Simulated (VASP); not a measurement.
Wanted: the native input for a VASP 6.6.1 run.

| Property | Result |
| --- | --- |
| Task | single point |
| Functional | PBE |
| Potentials or basis | VASP PAW PBE potentials, release 64 (Ca_sv, Cl, F) |
| Cutoff | 520 eV |
| k mesh | 4 × 4 × 4 |
| Occupations | gaussian, width 0.1 eV |
| Spin | no spin polarisation |
| Dipole correction | no |
| Further INCAR settings | ALGO = Normal; EDIFF = 1e-07; NBANDS = 33 |

The structure of CaClF lies in POSCAR:

```
CaClF
1.0
    3.8764667500      0.0000000000      0.0000000000
    0.0000000000      3.8764667500      0.0000000000
    0.0000000000      0.0000000000      6.8426213300
Ca Cl F
2 2 2
Direct
    0.0000000000      0.5000000000      0.8048321600
    0.5000000000      0.0000000000      0.1951678100
    0.5000000000      0.0000000000      0.6450958300
    0.0000000000      0.5000000000      0.3549041700
    0.5000000000      0.5000000000      0.0000000000
    0.0000000000      0.0000000000      0.0000000000
```

The cell comes from a database or a generator and needn't be the stable form of this composition.

The input as run:

INCAR

```
PREC = Accurate
ENCUT = 520
EDIFF = 1E-7
ISMEAR = 0
SIGMA = 0.1
LREAL = F
LASPH = T
NELM = 100
ALGO = Normal
ISIF = 2
LWAVE = F
LCHARG = F
GGA = PE
NBANDS = 33
```

KPOINTS

```
Automatic mesh
0
Gamma
  4 4 4
```

Potentials or basis: VASP PAW PBE potentials, release 64 (Ca_sv, Cl, F).

Launch:

```bash
$ cat potpaw_PBE.64/Ca_sv/POTCAR potpaw_PBE.64/Cl/POTCAR potpaw_PBE.64/F/POTCAR > POTCAR
$ mpirun -np 1 vasp_std > vasp.out
```

Results of the run:

```json
{"Pressure": "2.0 GPa", "Largest force": "0.069 eV/Å", "Band gap on the k mesh": "5.69 eV, direct"}
```

Wall time 36 s on 1 thread of Intel(R) Xeon(R) 6975P-C (Granite Rapids) (shared host), peak memory 0.23 GiB.
